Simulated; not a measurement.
Calculated gradients around a point defect for HfO2 with Ta replacing Hf

Defect: Ta replacing Hf, cell charge +1, 48 atoms; a supercell of HfO2 (baddeleyite type, P2_1/c) built from an entry of the Crystallography Open Database (COD), with the ions relaxed around the defect (PBE).

```
Ta Hf O
1.0
    -5.97666    5.18570    5.21387
     4.25934   -5.18570    5.21387
     5.97666    5.18570   -5.21387
Ta Hf O
1 15 32
Direct
  0.12700 0.24193 0.16025
  0.62564 0.74217 0.15964
  0.62441 0.24182 0.65892
  0.12602 0.74302 0.65936
  0.41840 0.50863 0.63471
  0.91793 0.01007 0.63339
  0.91588 0.50594 0.13219
  0.41569 0.00466 0.13101
  0.87528 0.75624 0.84136
  0.37577 0.25778 0.84204
  0.37563 0.75841 0.34117
  0.87280 0.25753 0.34019
  0.58553 0.49594 0.36993
  0.08430 0.99120 0.36815
  0.08261 0.49128 0.86546
  0.58352 0.99172 0.86691
  0.61901 0.46313 0.60192
  0.11917 0.96296 0.60189
  0.11906 0.45328 0.10354
  0.61860 0.96387 0.10314
  0.13990 0.28634 0.39762
  0.63938 0.78758 0.40672
  0.63991 0.28494 0.90644
  0.13825 0.78757 0.90541
  0.37548 0.52953 0.39135
  0.88372 0.03855 0.39948
  0.88195 0.53682 0.89831
  0.38094 0.03641 0.89823
  0.86255 0.71973 0.59974
  0.35992 0.21406 0.59443
  0.35943 0.71269 0.09396
  0.86601 0.21077 0.09491
  0.32973 0.20523 0.20063
  0.83968 0.70686 0.20252
  0.83877 0.20598 0.70472
  0.33905 0.70589 0.70344
  0.49926 0.54421 0.88367
  0.00318 0.05499 0.89371
  0.99424 0.54253 0.38134
  0.49588 0.04434 0.38175
  0.66146 0.79337 0.79365
  0.16156 0.29381 0.79625
  0.15897 0.79032 0.28975
  0.65800 0.29303 0.29605
  0.50295 0.45662 0.11894
  0.00448 0.96498 0.11846
  0.00272 0.45612 0.61728
  0.50039 0.95513 0.61607
```

Atoms are numbered from 1 in the order listed; like atoms form one site, named after its first atom.

The defect sits at fractional position (0.1270, 0.2419, 0.1602).

Method: Kohn–Sham DFT, PBE, plane waves and PAW (field gradients read without the response of the frozen cores, which leaves them typically 4 to 6 % off), scalar-relativistic, 420 eV cutoff, Γ-centred 3×4×3 k-points, Fermi–Dirac smearing 0.01 eV, cell charge +1.

Conventions: |V_zz| ≥ |V_yy| ≥ |V_xx|, η = (V_xx − V_yy)/V_zz, C_Q = eQV_zz/h.

Moments used: Q(181Ta) = 3170 mb; Q(17O) = -25.58 mb; Q(177Hf) = 3365 mb.

Question: List the sites by distance from the defect with their parameters.

Answer: The run is not spin-polarised.

```json
{"site": "Ta", "atoms alike": "1", "distance (Å)": "0.00", "V_zz (10²¹ V/m²)": "14.54", "η": "0.25", "C_Q (MHz)": "1114"}
{"site": "O33", "atoms alike": "1", "distance (Å)": "1.95", "V_zz (10²¹ V/m²)": "2.62", "η": "0.56", "C_Q (MHz)": "-1.62"}
{"site": "O38", "atoms alike": "1", "distance (Å)": "1.97", "V_zz (10²¹ V/m²)": "2.85", "η": "0.50", "C_Q (MHz)": "-1.76"}
{"site": "O19", "atoms alike": "1", "distance (Å)": "2.06", "V_zz (10²¹ V/m²)": "-2.49", "η": "0.72", "C_Q (MHz)": "1.54"}
{"site": "O46", "atoms alike": "1", "distance (Å)": "2.07", "V_zz (10²¹ V/m²)": "2.36", "η": "0.95", "C_Q (MHz)": "-1.46"}
{"site": "O21", "atoms alike": "1", "distance (Å)": "2.09", "V_zz (10²¹ V/m²)": "-2.21", "η": "0.84", "C_Q (MHz)": "1.36"}
{"site": "O25", "atoms alike": "1", "distance (Å)": "2.19", "V_zz (10²¹ V/m²)": "1.18", "η": "0.98", "C_Q (MHz)": "-0.730"}
{"site": "O32", "atoms alike": "1", "distance (Å)": "2.19", "V_zz (10²¹ V/m²)": "2.56", "η": "0.54", "C_Q (MHz)": "-1.58"}
{"site": "Hf9", "atoms alike": "1", "distance (Å)": "3.33", "V_zz (10²¹ V/m²)": "13.18", "η": "0.54", "C_Q (MHz)": "1073"}
{"site": "Hf2", "atoms alike": "1", "distance (Å)": "5.28", "V_zz (10²¹ V/m²)": "11.51", "η": "0.08", "C_Q (MHz)": "937"}
{"site": "O37", "atoms alike": "1", "distance (Å)": "5.33", "V_zz (10²¹ V/m²)": "1.29", "η": "0.99", "C_Q (MHz)": "-0.796"}
```

The nearest sites are listed, then the nearest (where missing) and the farthest of each element: 11 of 48 sites, with |V_zz| up to 14.73 on the others.

In the pure host the sites of Hf and O aren't cubic and carry a gradient already, which isn't given here, so their values aren't the defect's effect alone.

The impurity has 7 O at 1.95–2.19 Å.

The defect repeats with the cell of 48 atoms, so it feels its images. Hf2 and O37 lie about as near to a second image as to the first, so V_zz and η there (zeros too) aren't those beside a lone defect. A uniform background compensates the cell's charge. Without spin–orbit coupling the gradients at and beside Hf and Ta can be off by some per cent, at some sites by more. Where η is near 1 the sign of V_zz means little.

Run time: the run behind this (48 atoms in its input) took 7.2 min (wall time) on 4 threads of Intel Xeon 6975P-C (Granite Rapids), with a peak memory of 6.5 GiB. Launch command: `dft run input.yaml --threads 4 --pin off --max-ram 8192MiB --backend cpu --events-out ev --progress --plain --runs-dir out`. The machine was shared, and the program was a development build.
